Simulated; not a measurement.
Crystal: SnAs.

```
Sn As
1.0
     0.00000    2.84050    2.84050
     2.84050    0.00000    2.84050
     2.84050    2.84050    0.00000
Sn As
1 1
Direct
  0.00000 0.00000 0.00000
  0.50000 0.50000 0.50000
```

Base run:

| Item | Value |
| --- | --- |
| Program | unnamed code |
| Functional | LDA |
| Potentials or basis | built-in PAW |
| Cutoff | 420 eV |
| Density cutoff | 1680 eV |
| k mesh | 6 × 6 × 6 |
| Occupations | fermi-dirac, width 0.05 eV |
| Spin | spin-orbit coupling, no magnetisation |

Its results: band gap on the k mesh none (metal or under the smearing width); pressure -0.6 GPa.

Q: The run is repeated on the same cell with these changes: functional from LDA to r2SCAN; cutoff from 420 eV to 500 eV; density cutoff from 1680 eV to 2000 eV. What comes out?

A: Band gap on the k mesh none (metal or under the smearing width); pressure 2.5 GPa.

Caveats: the PAW data sets come from PBE, with cores solved anew for the run's functional, which leaves a small shift of forces and pressure.

Not every run made on this cell is shown here.

Wall time of the runs with 2 atoms in the input: LDA band structure with spin-orbit coupling, 16 s on 2 threads of Arm Neoverse V1; r2SCAN band structure with spin-orbit coupling, 33 s on 2 threads of Arm Neoverse V2. The times give a sense of scale, and aren't a controlled comparison. The hosts were shared, and the program was a development build.
